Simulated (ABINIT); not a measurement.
Runs of ABINIT 10.8.3 (patched build) on LaSi3Ir. It takes space group I4mm (No. 107, tetragonal). Conventional cell: a = 4.278 Å, b = 4.278 Å, c = 9.830 Å, α = 90.00°, β = 90.00°, γ = 90.00°. Ir (site symmetry 4mm) is surrounded by 5 Si at 2.38 to 2.40 Å. La (site symmetry 4mm) has 12 Si at 3.15 to 3.34 Å and 5 Ir at 3.39 Å as nearest neighbours. Around Si (site symmetry 4mm) lie 1 Ir at 2.40 Å and 4 Si at 2.60 Å. Si (site symmetry 2mm) is surrounded by 2 Ir at 2.38 Å and 2 Si at 2.60 Å. 

```csv
level,potentials or basis,k mesh,cutoff (eV),fine-grid cutoff,mesh quality,gap on the mesh (eV),pressure (GPa),largest force (eV/Å)
LDA,JTH PAW LDA v2.0,4 × 4 × 4,680,1278.94 eV,coarse,none,-4.0,(b)
LDA,JTH PAW LDA v2.0,5 × 5 × 5,680,1278.94 eV,coarse,none,-4.0,0.42
PBEsol,JTH PAW PBE v2.0,4 × 4 × 4,544,1088.46 eV,coarse,none,-1.5,0.36
PBEsol,JTH PAW PBE v2.0,7 × 7 × 7,544,1088.46 eV,not flagged,none,(a),0.35
LDA,JTH PAW LDA v2.0,7 × 7 × 7,680,1278.94 eV,not flagged,none,-3.9,0.28
PBEsol,JTH PAW PBE v2.0,5 × 5 × 5,544,1088.46 eV,coarse,none,(c),0.35
```

Alike in all rows: task single point; no spin polarisation; cell as given; smearing fermi-dirac 0.05 eV.

Estimate the missing entries.

(a) -1.4; (b) 0.45; (c) -1.6.

Caveats: some runs use coarse meshes; the PAW data sets were made with another functional, which shifts forces and pressure a little (some runs).

A k mesh can miss the band edges, and the runs leave out spin-orbit coupling on Ir, La.

A gap of «none» marks a metal or a gap under the smearing width.

Runs at the PBE level aren't shown here.

Wall times with 5 atoms in the input: LDA single point (3 runs), 4.5 to 11 min each; PBEsol single point (3 runs), 5 to 11 min each. They ran on one thread of Arm Neoverse V1. Launch command: `abinit run.abi > log 2>&1`. This isn't a like-for-like benchmark. The hosts were shared with other jobs, which can slow a run.
